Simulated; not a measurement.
# NiO2: how settings move the results

An exercise on one series of results from a longer session: the logs are not shown, and one member is left open.

Program: an electronic-structure code. Level of theory: DFT PBEsol, scalar-relativistic, plane waves, PAW. These are calculated values, not measurements.

1 further run of the same task is left out (set aside as unsound or not needed). Runs told in other sessions of the task aren't counted.

## Starting point

The structure is monoclinic, space group C2/m (No. 12). The conventional cell has a = 4.875 Å, b = 2.814 Å, c = 4.802 Å, α = 90.00°, β = 109.55°, γ = 90.00°. Ni (site symmetry 2/m) is surrounded by 6 O at 1.92 to 1.95 Å. O (site symmetry m) has 3 Ni at 1.92 to 1.95 Å in its first shell of neighbours.

Cell or atoms stand a little off a more symmetric structure (R-3m at a tolerance of 0.3 Å), so results at this geometry aren't those of that ideal crystal.

Structure file:

```xyz
3
Lattice="2.4377 -1.4070 0.0000 2.4377 1.4070 0.0000 -1.6073 0.0000 4.5253" Properties=species:S:1:pos:R:3 pbc="T T T"
Ni    0.0000    0.0000    0.0000
O     3.2268    0.0000    1.0453
O     0.0413    0.0000    3.4800
```

The structure comes from the Crystallography Open Database; it is used as listed.

## The base input

File input.yaml:

```yaml
crystal:
  lattice:
    - [2.4377, -1.40705, 0.0]
    - [2.4377, 1.40705, 0.0]
    - [-1.60732, 0.0, 4.52531]
  atoms:
    - { symbol: Ni, position: [0.0, 0.0, 0.0] }
    - { symbol: O, position: [0.738, 0.738, 0.231] }
    - { symbol: O, position: [0.262, 0.262, 0.769] }
basis:
  ecutwfc: 420
kpoints:
  mp_grid: { grid: [12, 12, 6] }
hamiltonian:
  xc: pbesol
scf:
  occupations: { method: gaussian, width: 0.02 }
output:
  forces: true
  stress: true
  eigenvalues: true
  populations: true
```

Its results, from an earlier run: -2307.8478 eV/atom at zero smearing, pressure -17.37 GPa, largest force 2.117 eV/Å, gap on the mesh 0.68 eV, in 7 SCF cycles and 24 s.

The first run:

File input.yaml:

```yaml
crystal:
  lattice:
    - [2.4377, -1.40705, 0.0]
    - [2.4377, 1.40705, 0.0]
    - [-1.60732, 0.0, 4.52531]
  atoms:
    - { symbol: Ni, position: [0.0, 0.0, 0.0] }
    - { symbol: O, position: [0.738, 0.738, 0.231] }
    - { symbol: O, position: [0.262, 0.262, 0.769] }
basis:
  ecutwfc: 150
kpoints:
  mp_grid: { grid: [12, 12, 6] }
hamiltonian:
  xc: pbesol
scf:
  occupations: { method: gaussian, width: 0.02 }
output:
  forces: true
  stress: true
  eigenvalues: true
```

The run is started by

```console
$ dft run input.yaml --threads 1 --pin off --max-ram 2560MiB --backend cpu --events-out ev --progress --plain --runs-dir out
```

Among the steps run: Plane-wave cutoff set to 150 eV; Plane-wave cutoff set to 200 eV; Plane-wave cutoff set to 250 eV; Plane-wave cutoff: 300 eV; Plane-wave cutoff: 350 eV; Plane-wave cutoff set to 380 eV; Plane-wave cutoff: 460 eV; Plane-wave cutoff: 520 eV; Plane-wave cutoff set to 600 eV; Plane-wave cutoff set to 700 eV; Plane-wave cutoff set to 850 eV.

One table of the session follows, with a row left open; its other results are not shown here.

| cutoff (eV) | ΔE (meV/atom) | pressure (GPa) | largest change of a force component (eV/Å) | gap on the mesh (eV) |
| --- | --- | --- | --- | --- |
| 150 | 44479 | 97.48 | 7.551 | none |
| 200 | 8832 | 11.38 | 3.093 | 0.731 |
| 250 | 1992 | -26.46 | 0.695 | 0.658 |
| 300 | 430 | -19.00 | 0.135 | 0.627 |
| 350 | 80.6 | -17.40 | 0.007 | 0.676 |
| 380 | 26.9 | -17.30 | 0.008 | 0.680 |
| 420 | 6.04 | -17.37 | 0.003 | 0.680 |
| 460 | 1.91 | -17.40 | 0.001 | 0.680 |
| 520 | 1.10 | -17.41 | 0.001 | 0.680 |
| 600 | 0.68 | -17.42 | 0.000 | 0.680 |
| 700 | ? | ? | ? | ? |
| 850 | 0.00 | -17.42 | 0.000 | 0.680 |

**Question.** Estimate the row for cutoff (eV) = 700.

Worked estimate for «ΔE (meV/atom)». A straight line through the neighbours (600, 0.68) and (850, 0.00) gives 0.68 + (0.00 − 0.68) × (700 − 600) / (850 − 600) = 0.41; a parabola fitted to 3 rows on both sides gives 0.29.

**Answer.** ΔE (meV/atom): 0.34; pressure (GPa): -17.42; largest change of a force component (eV/Å): 0.000; gap on the mesh (eV): 0.680. In «ΔE (meV/atom)» the line misses by +0.07 and the parabola by -0.05.

Limits of these values: The listed cell is far from this method's equilibrium (-17.4 GPa, forces up to 2.12 eV/Å), so its values are not those of the relaxed crystal. Spin polarisation is off in the runs that give these values; a magnetic solution could lie lower. Warnings in the runs' records: cutoff below recommended.

Cost: 12 of the runs behind this (PBEsol single point; inputs of 3 atoms) took 9.5 to 54 s of wall time each (median 16 s), on one thread of Arm Neoverse V1 or Intel Xeon at 2.5 GHz (Skylake/Cascade Lake). The hosts were shared, and the program was a development build.
